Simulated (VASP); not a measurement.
# Ti3Pt (Pm-3n) in VASP: a series of runs

Aim: see how the results for Ti3Pt move with the level of theory and the settings. Levels: LDA, PBE+D3(BJ). Tasks: relaxation of cell and atoms.

Everything below comes from runs of VASP 6.6.1. Logs are shortened: lines on timing, memory, paths and dates and some standing lists are left out, and cuts for length are marked.

## 1. The crystal as given

It takes space group Pm-3n (No. 223, cubic). The conventional cell has a = 5.030 Å, b = 5.030 Å, c = 5.030 Å, α = 90.00°, β = 90.00°, γ = 90.00°. Ti (site symmetry -4m2) has 2 Ti at 2.51 to 2.52 Å and 4 Pt at 2.81 Å as nearest neighbours. Pt (site symmetry m-3) has 12 Ti at 2.81 Å as nearest neighbours.

## 2. Relaxation of cell and atoms, LDA

INCAR

```
SYSTEM = Ti3Pt
  PREC = Accurate
  ENCUT = 600
  EDIFF = 1E-6
  ISMEAR = 1
  SIGMA = 0.1
  LREAL = .False.
  LASPH = .True.
  NELM = 80
  ALGO = Normal
  ISIF = 3
  LWAVE = .False.
  LCHARG = .False.
  IBRION = 2
  NSW = 90
  EDIFFG = -0.01
  KPAR = 2
```

KPOINTS

```
Automatic mesh
0
Gamma
  8 8 8
  0 0 0
```

POSCAR

```
Ti3Pt
1.0
    5.0300000000      0.0000000000      0.0000000000
    0.0000000000      5.0300000000      0.0000000000
    0.0000000000      0.0000000000      5.0300000000
Ti Pt
6 2
Direct
    0.2500000000      0.0000000000      0.5000000000
    0.5000000000      0.7500000000      0.0000000000
    0.7500000000      0.0000000000      0.5000000000
    0.5000000000      0.2500000000      0.0000000000
    0.0000000000      0.5000000000      0.7500000000
    0.0000000000      0.5000000000      0.2500000000
    0.0000000000      0.0000000000      0.0000000000
    0.5000000000      0.5000000000      0.5000000000
```

Potentials or basis: VASP PAW LDA potentials, release 64 (Ti_sv, Pt).

Started as:

```
> cat potpaw_LDA.64/Ti_sv/POTCAR potpaw_LDA.64/Pt/POTCAR > POTCAR
> mpirun -np 2 vasp_std > vasp.out
```

OUTCAR:

```text
SYSTEM = Ti3Pt
   PREC = Accurate
   ENCUT = 600
   EDIFF = 1E-6
   ISMEAR = 1
   LREAL = .False.
   LASPH = .True.
   NELM = 80
   ISIF = 3
   IBRION = 2
   NSW = 90
   EDIFFG = -0.01

 ion  position               nearest neighbor table
   1  0.250  0.000  0.500-   3 2.52   3 2.52   8 2.81   7 2.81   8 2.81   7 2.81
   2  0.500  0.750  0.000-   4 2.52   4 2.52   8 2.81   8 2.81   7 2.81   7 2.81
   3  0.750  0.000  0.500-   1 2.52   1 2.52   8 2.81   7 2.81   8 2.81   7 2.81
   4  0.500  0.250  0.000-   2 2.52   2 2.52   8 2.81   8 2.81   7 2.81   7 2.81
   5  0.000  0.500  0.750-   6 2.52   6 2.52   8 2.81   7 2.81   7 2.81   8 2.81
   6  0.000  0.500  0.250-   5 2.52   5 2.52   8 2.81   7 2.81   7 2.81   8 2.81
   7  0.000  0.000  0.000-   1 2.81   2 2.81   3 2.81   4 2.81   5 2.81   6 2.81   1 2.81   3 2.81
                             5 2.81   6 2.81   2 2.81   4 2.81
   8  0.500  0.500  0.500-   1 2.81   2 2.81   3 2.81   4 2.81   5 2.81   6 2.81   2 2.81   4 2.81
                             1 2.81   3 2.81   5 2.81   6 2.81

  LATTYP: Found a simple cubic cell.
 ALAT       =     5.0300000000

  Lattice vectors:

 A1 = (   5.0300000000,   0.0000000000,   0.0000000000)
 A2 = (   0.0000000000,   5.0300000000,   0.0000000000)
 A3 = (   0.0000000000,   0.0000000000,   5.0300000000)

Analysis of symmetry for initial positions (statically):
=====================================================================
 Subroutine PRICEL returns:
 Original cell was already a primitive cell.

 Routine SETGRP: Setting up the symmetry group for a
 simple cubic supercell.

 Subroutine GETGRP returns: Found 48 space group operations
 (whereof 24 operations were pure point group operations)
 out of a pool of 48 trial point group operations.

The static configuration has the point symmetry T_h .
 The point group associated with its full space group is O_h .

Analysis of symmetry for dynamics (positions and initial velocities):
=====================================================================
 Subroutine PRICEL returns:
 Original cell was already a primitive cell.

 Routine SETGRP: Setting up the symmetry group for a
 simple cubic supercell.

 Subroutine GETGRP returns: Found 48 space group operations
 (whereof 24 operations were pure point group operations)
 out of a pool of 48 trial point group operations.

The dynamic configuration has the point symmetry T_h .
 The point group associated with its full space group is O_h .

 Subroutine INISYM returns: Found 48 space group operations
 (whereof 24 operations are pure point group operations),
 and found     1 'primitive' translations

----------------------------------------------------------------------------------------

                                     Primitive cell

  volume of cell :     127.2635

  direct lattice vectors                    reciprocal lattice vectors
     5.030000000  0.000000000  0.000000000     0.198807157  0.000000000  0.000000000
     0.000000000  5.030000000  0.000000000     0.000000000  0.198807157  0.000000000
     0.000000000  0.000000000  5.030000000     0.000000000  0.000000000  0.198807157

  length of vectors
     5.030000000  5.030000000  5.030000000     0.198807157  0.198807157  0.198807157

  position of ions in fractional coordinates (direct lattice)
     0.250000000  0.000000000  0.500000000
     0.500000000  0.750000000  0.000000000
     0.750000000  0.000000000  0.500000000
     0.500000000  0.250000000  0.000000000
     0.000000000  0.500000000  0.750000000
     0.000000000  0.500000000  0.250000000
     0.000000000  0.000000000  0.000000000
     0.500000000  0.500000000  0.500000000

  ion indices of the primitive-cell ions
   primitive index   ion index
                 1           1
                 2           2
                 3           3
                 4           4
                 5           5
                 6           6
                 7           7
                 8           8

----------------------------------------------------------------------------------------

 KPOINTS: Automatic mesh

Automatic generation of k-mesh.
 Grid dimensions read from file:
 generate k-points for:    8    8    8

 Generating k-lattice:

  Cartesian coordinates                     Fractional coordinates (reciprocal lattice)
     0.024850895  0.000000000  0.000000000     0.125000000  0.000000000  0.000000000
     0.000000000  0.024850895  0.000000000     0.000000000  0.125000000  0.000000000
     0.000000000  0.000000000  0.024850895     0.000000000  0.000000000  0.125000000

  Length of vectors
     0.024850895  0.024850895  0.024850895

  Shift w.r.t. Gamma in fractional coordinates (k-lattice)
     0.000000000  0.000000000  0.000000000

 Subroutine IBZKPT returns following result:
 ===========================================

 Found     35 irreducible k-points:

 Following reciprocal coordinates:
            Coordinates               Weight
  0.000000  0.000000  0.000000      1.000000
  0.125000  0.000000  0.000000      6.000000
  0.250000  0.000000  0.000000      6.000000
  0.375000  0.000000  0.000000      6.000000
  0.500000  0.000000  0.000000      3.000000
  0.125000  0.125000  0.000000     12.000000
[... 16 lines left out ...]
  0.375000  0.375000  0.125000     24.000000
  0.500000  0.375000  0.125000     24.000000
 [... further k-points ...]
   k-points           NKPTS =     35   k-points in BZ     NKDIM =     35   number of bands    NBANDS=     55
   number of dos      NEDOS =    301   number of ions     NIONS =      8
   total plane-waves  NPLWV =  64000
   dimension x,y,z NGX =    40 NGY =   40 NGZ =   40
   dimension x,y,z NGXF=    80 NGYF=   80 NGZF=   80
   ions per type =               6   2
   NGX,Y,Z   is equivalent  to a cutoff of  13.22, 13.22, 13.22 a.u.
   NGXF,Y,Z  is equivalent  to a cutoff of  26.44, 26.44, 26.44 a.u.
 SYSTEM =  Ti3Pt
   PREC   = accura    normal or accurate (medium, high low for compatibility)
   ISTART =      0    job   : 0-new  1-cont  2-samecut
   ICHARG =      2    charge: 1-file 2-atom 10-const
   ISPIN  =      1    spin polarized calculation?
   LNONCOLLINEAR =      F non collinear calculations
   LSORBIT =      F    spin-orbit coupling
   LASPH  =      T    aspherical Exc in radial PAW
   ENCUT  =  600.0 eV  44.10 Ry    6.64 a.u.  10.05 10.05 10.05*2*pi/ulx,y,z
   NELM   =     80;   NELMIN=  2; NELMDL= -5     # of ELM steps
   EDIFF  = 0.1E-05   stopping-criterion for ELM
   LREAL  =      F    real-space projection
   EDIFFG = -.1E-01   stopping-criterion for IOM
   NSW    =     90    number of steps for IOM
   IBRION =      2    ionic relax: 0-MD 1-quasi-New 2-CG
   NFREE  =      1    steps in history (QN), initial steepest desc. (CG)
   ISIF   =      3    stress and relaxation
   ISYM   =      2    0-nonsym 1-usesym 2-fastsym
   POTIM  = 0.5000    time-step for ionic-motion
   TEBEG  =    0.0;   TEEND  =   0.0 temperature during run
   PSTRESS=    0.0 pullay stress
   NELECT =      92.0000    total number of electrons
   NUPDOWN=      -1.0000    fix difference up-down
   EMIN   =  10.00;   EMAX   =-10.00  energy-range for DOS
   EFERMI =   0.00;   METHOD = LEGACY
   ISMEAR =     1;   SIGMA  =   0.10  broadening in eV -4-tet -1-fermi 0-gaus
   EFERMI_NEDOS =   21; number of points for ismear=-14 and -15
   IALGO  =     38    algorithm
   IMIX   =      4    mixing-type and parameters
     AMIX     =   0.40;   BMIX     =  1.00
     AMIX_MAG =   1.60;   BMIX_MAG =  1.00
  volume/ion in A,a.u.               =      15.91       107.35
  Fermi-wavevector in a.u.,A,eV,Ry     =   1.469274  2.776525 29.371795  2.158766
  Thomas-Fermi vector in A             =   2.584671
   LORBIT       =      0    0 simple, 1 ext, 2 COOP (PROOUT), +10 PAW based schemes
   GGA     = CA    functional components
   LHFCALC =     F    Hartree Fock is set to
   AEXX    =    0.0000 exact exchange contribution
   IVDW    =     0    specifies the selected vdW correction
   LEPSILON=     F    determine dielectric tensor
   LRPA    =     F    only Hartree local field effects (RPA)
 conjugate gradient relaxation of ions
 non-spin polarized calculation
 Methfessel and Paxton  Order N= 1 SIGMA  =   0.10
  energy-cutoff  :      600.00
  volume of cell :      127.26
 maximum number of plane-waves:      4272
   NGX = 21   NGY = 21   NGZ = 21

--------------------------------------- Ionic step        1  -------------------------------------------

 number of electron      92.0000004 magnetization

 Free energy of the ion-electron system (eV)
  ---------------------------------------------------
  ext. energy  EPLUGINS =         0.00000000
  ---------------------------------------------------
  free energy    TOTEN  =       -71.68536288 eV

  energy without entropy =      -71.68930862  energy(sigma->0) =      -71.68667812

------------------------ aborting loop because EDIFF is reached ----------------------------------------

  FORCE on cell =-STRESS in cart. coord.  units (eV):
  Direction    XX          YY          ZZ          XY          YZ          ZX
  --------------------------------------------------------------------------------------
  -------------------------------------------------------------------------------------
  Total       -7.4214034     -7.4214034     -7.4214034     -0.0000000     -0.0000000      0.0000000
  in kB      -93.4313593    -93.4313593    -93.4313593     -0.0000000     -0.0000000      0.0000000
  external PRESSURE =     -93.4313593 kB  Pullay stress =       0.0000000 kB
[... 27 lines left out ...]
  energy  without entropy=      -71.6893086212  energy(sigma->0) =      -71.68667812

--------------------------------------- Ionic step        2  -------------------------------------------

 number of electron      92.0000034 magnetization

 E-fermi :  11.0004     XC(G=0): -13.2309

 val. band max:       10.9930495002   @ k =   0.5000   0.5000   0.5000
 cond. band min:      11.0144990055   @ k =   0.5000   0.3750   0.2500
 fundamental gap:      0.0214495052
 Fermi energy:        11.0003633066

 k-point     1 :       0.0000    0.0000    0.0000
  band No.  band energies     occupation
      1     -44.6142      2.00000
      2     -44.4965      2.00000
      3     -44.4965      2.00000
      4     -44.2087      2.00000
      5     -44.2087      2.00000
      6     -44.2087      2.00000
[... 1464 lines left out ...]
  energy  without entropy=      -71.9078122057  energy(sigma->0) =      -71.90517766

--------------------------------------- Ionic step        4  -------------------------------------------

 number of electron      91.9999956 magnetization

 Free energy of the ion-electron system (eV)
  ---------------------------------------------------
  ext. energy  EPLUGINS =         0.00000000
  ---------------------------------------------------
  free energy    TOTEN  =       -71.90395815 eV

  energy without entropy =      -71.90790328  energy(sigma->0) =      -71.90527320

 E-fermi :   9.9081     XC(G=0): -12.8026

 val. band max:        9.9063165277   @ k =   0.5000   0.5000   0.5000
 cond. band min:       9.9085519508   @ k =   0.5000   0.5000   0.3750
 fundamental gap:      0.0022354231
 Fermi energy:         9.9080529070

 k-point     1 :       0.0000    0.0000    0.0000
  band No.  band energies     occupation
      1     -45.8345      2.00000
      2     -45.7505      2.00000
      3     -45.7505      2.00000
      4     -45.5291      2.00000
      5     -45.5291      2.00000
      6     -45.5291      2.00000
[... 1418 lines left out ...]
  FREE ENERGIE OF THE ION-ELECTRON SYSTEM (eV)
  ---------------------------------------------------
  free  energy   TOTEN  =       -71.9039581525 eV

  energy  without entropy=      -71.9079032826  energy(sigma->0) =      -71.90527320

 reached required accuracy - stopping structural energy minimisation
```

Run time: 3.3 min. Hardware: 2 MPI ranks of Intel Xeon 6975P-C (Granite Rapids), shared host; peak memory 0.35 GiB.

Results:

| Item | Value |
| --- | --- |
| Free energy | -71.9040 eV |
| Relaxed volume | 15.02 Å³/atom |
| Relaxed cell | a = 4.935 Å, b = 4.935 Å, c = 4.935 Å, α = 90.00°, β = 90.00°, γ = 90.00° |
| Space group after relaxing (to 0.05 Å) | Pm-3n (No. 223) |
| Energy gained by relaxing | 27.3 meV/atom |
| Ionic steps | 4 |
| Pressure after relaxing | 0.0 GPa |
| Band gap on the k mesh | none (metal or under the smearing width) |

The path:
```csv
step,energy change (eV),largest force (eV/Å),pressure (GPa),volume (Å³)
1,0.0000,0.0000,-9.34,127.26
2,0.2470,0.0000,17.33,110.93
3,-0.2185,0.0000,-0.18,120.29
4,-0.2186,0.0000,-0.03,120.15
```

Final structure:
```
Ti Pt
1.0
     4.93451    0.00000    0.00000
     0.00000    4.93451    0.00000
     0.00000    0.00000    4.93451
Ti Pt
6 2
Direct
  0.25000 0.00000 0.50000
  0.50000 0.75000 0.00000
  0.75000 0.00000 0.50000
  0.50000 0.25000 0.00000
  0.00000 0.50000 0.75000
  0.00000 0.50000 0.25000
  0.00000 0.00000 0.00000
  0.50000 0.50000 0.50000
```

The run has no spin-orbit coupling, so splittings on Pt are missing. Zero-point motion and thermal expansion aren't in these numbers.

## 3. Relaxation of cell and atoms, LDA

This run uses another cell than the first one, of 15.02 Å³/atom, 0.944 times its volume.

INCAR: that of step 2 with these lines changed.

```diff
@@ -3,3 +3,3 @@
   ENCUT = 600
-  EDIFF = 1E-6
+  EDIFF = 1E-7
   ISMEAR = 1
@@ -15,3 +15,3 @@
   NSW = 90
-  EDIFFG = -0.01
+  EDIFFG = -0.005
   KPAR = 2
```

KPOINTS is that of step 2.

POSCAR

```
Ti3Pt                                   
1.0
    4.9345080797     -0.0000000000      0.0000000000
   -0.0000000000      4.9345080797      0.0000000000
    0.0000000000     -0.0000000000      4.9345080797
  Ti              Pt            
     6     2
Direct
     0.2500000000000000    0.0000000000000000    0.5000000000000000
     0.5000000000000000    0.7500000000000000    0.0000000000000000
     0.7500000000000000    1.0000000000000000    0.5000000000000000
     0.5000000000000000    0.2500000000000000    1.0000000000000000
     1.0000000000000000    0.5000000000000000    0.7500000000000000
     1.0000000000000000    0.5000000000000000    0.2500000000000000
     1.0000000000000000    1.0000000000000000    0.0000000000000000
     0.5000000000000000    0.5000000000000000    0.5000000000000000
```

Potentials or basis: VASP PAW LDA potentials, release 64 (Ti_sv, Pt).

Started as:

```
> cat potpaw_LDA.64/Ti_sv/POTCAR potpaw_LDA.64/Pt/POTCAR > POTCAR
> mpirun -np 2 vasp_std > vasp.out
```

Wall time 62 s (2 MPI ranks of Intel Xeon 6975P-C (Granite Rapids), shared host); peak memory 0.33 GiB.

The run converged. Its results:

```
Free energy             : -71.9010 eV
Pressure after relaxing : 0.0 GPa
Band gap on the k mesh  : none (metal or under the smearing width)
```

Final structure:
```
Ti Pt
1.0
     4.93451    0.00000    0.00000
     0.00000    4.93451    0.00000
     0.00000    0.00000    4.93451
Ti Pt
6 2
Direct
  0.25000 0.00000 0.50000
  0.50000 0.75000 0.00000
  0.75000 0.00000 0.50000
  0.50000 0.25000 0.00000
  0.00000 0.50000 0.75000
  0.00000 0.50000 0.25000
  0.00000 0.00000 0.00000
  0.50000 0.50000 0.50000
```

Levels at points of the mesh, in eV from the Fermi level:
```csv
k point,band 42,band 43,band 44,band 45,band 46,band 47,band 48,band 49,band 50,band 51
"(0.00, 0.00, 0.00)",-1.00,-0.95,-0.73,-0.73,-0.73,-0.45,-0.39,-0.39,1.11,1.11
"(0.50, 0.00, 0.00)",-1.07,-0.63,-0.63,0.21,0.21,0.29,0.29,0.82,0.82,1.05
"(0.50, 0.50, 0.00)",-0.40,-0.40,-0.35,-0.19,0.17,0.17,0.98,0.98,1.13,1.79
"(0.50, 0.50, 0.50)",-1.10,0.00,0.00,0.00,0.00,0.00,0.00,1.72,1.72,1.72
```

Caveat: the relaxation stopped at its first step, so nothing moved. Spin-orbit coupling is left out, which matters for the levels of Pt.

(Part 1 of 2 ends here.)
